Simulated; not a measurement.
# Ge2Mo: properties at the relaxed cell

The task here is to estimate one member of a computed series from the others.

Program: an electronic-structure code. Level of theory: DFT PBE, scalar-relativistic, plane waves, PAW. These are calculated values, not measurements.

### The system as given

The structure is tetragonal, space group I4/mmm (No. 139). Conventional cell: a = 3.337 Å, b = 3.337 Å, c = 8.287 Å, α = 90.00°, β = 90.00°, γ = 90.00°. Around Ge (site symmetry 4mm) lie 5 Ge at 2.68 to 2.78 Å and 5 Mo at 2.71 to 2.80 Å. Around Mo (site symmetry 4/mmm) lie 10 Ge at 2.71 to 2.80 Å.

Coordinates:

```cif
data_structure
_symmetry_space_group_name_H-M 'P 1'
_symmetry_Int_Tables_number 1
_cell_length_a 4.7682
_cell_length_b 4.7682
_cell_length_c 4.7682
_cell_angle_alpha 139.040
_cell_angle_beta 139.040
_cell_angle_gamma 59.314
_cell_volume 46.13
loop_
_atom_site_label
_atom_site_type_symbol
_atom_site_fract_x
_atom_site_fract_y
_atom_site_fract_z
_atom_site_occupancy
Ge1 Ge 0.66168 0.66168 0.00000 1
Ge2 Ge 0.33832 0.33832 0.00000 1
Mo1 Mo 0.00000 0.00000 0.00000 1
```

It goes back to an entry of the Materials Project, which need not be the stable form.

This cell was relaxed beforehand with the same method: volume 15.38 Å³/atom, gap on the mesh none (metal).

The first run:

The input, input.yaml:

```yaml
crystal:
  lattice:
    - [-1.651458533, 1.651458533, 4.1017377265]
    - [1.651458533, -1.651458533, 4.1017377265]
    - [1.651458533, 1.651458533, -4.1017377265]
  atoms:
    - { symbol: Ge, position: [0.6616846477, 0.6616846477, 0.0] }
    - { symbol: Ge, position: [0.3383153523, 0.3383153523, 0.0] }
    - { symbol: Mo, position: [0.0, 0.0, 0.0] }
basis:
  ecutwfc: 420
kpoints:
  mp_grid: { grid: [18, 18, 18] }
hamiltonian:
  xc: pbe
scf:
  occupations: { method: gaussian, width: 0.1 }
output:
  forces: true
  stress: true
  eigenvalues: true
relax:
  adjacent_minimum: "off"
  f_tol: 0.01
  max_steps: 30
  cell: { stress_tol: 0.1, fix: [volume] }
```

The run is started by

```console
dft run input.yaml --threads 1 --pin off --max-ram 2560MiB --backend cpu --events-out ev --progress --plain --runs-dir out
```

Among the steps run: Volume × 0.97; Point at V/V0 = 1.03; Volume × 0.94; Volume × 1.06; The cell scaled to 0.91 of its volume; The cell scaled to 1.10 of its volume; The cell scaled to 0.88 of its volume.

One of the session's tables, all rows but one given; the rest of the session is left out.

It belongs to the step «Fit of the equation of state». 

| volume (Å³/atom) | energy above the lowest point (meV/atom) | pressure (GPa) |
| --- | --- | --- |
| 13.532 | 141.6 | 27.85 |
| 13.993 | 74.6 | 18.98 |
| 14.454 | ? | ? |
| 14.916 | 7.3 | 5.26 |
| 15.377 | 0.0 | 0.00 |
| 15.838 | 6.6 | -4.42 |
| 16.300 | 24.9 | -8.12 |
| 16.915 | 64.2 | -12.11 |

Q: Estimate the row for volume (Å³/atom) = 14.454 from the others.

Worked estimate for «energy above the lowest point (meV/atom)». A straight line through the neighbours (13.993, 74.6) and (14.916, 7.3) gives 74.6 + (7.3 − 74.6) × (14.454 − 13.993) / (14.916 − 13.993) = 41.0; a parabola fitted to 4 rows on both sides gives 31.0.

**Answer.** energy above the lowest point (meV/atom): 31.1; pressure (GPa): 11.52. In «energy above the lowest point (meV/atom)» the line misses by +9.9 and the parabola by -0.1.

Wall times with 3 atoms in the input, where recorded: PBE fixed-volume relaxation (7 runs), 1.7 to 2.9 min each; PBE cell relaxation, 2.4 min. They ran on one thread of Arm Neoverse V1. This isn't a like-for-like benchmark. The hosts were shared, so the times are rough. The program was a development build.
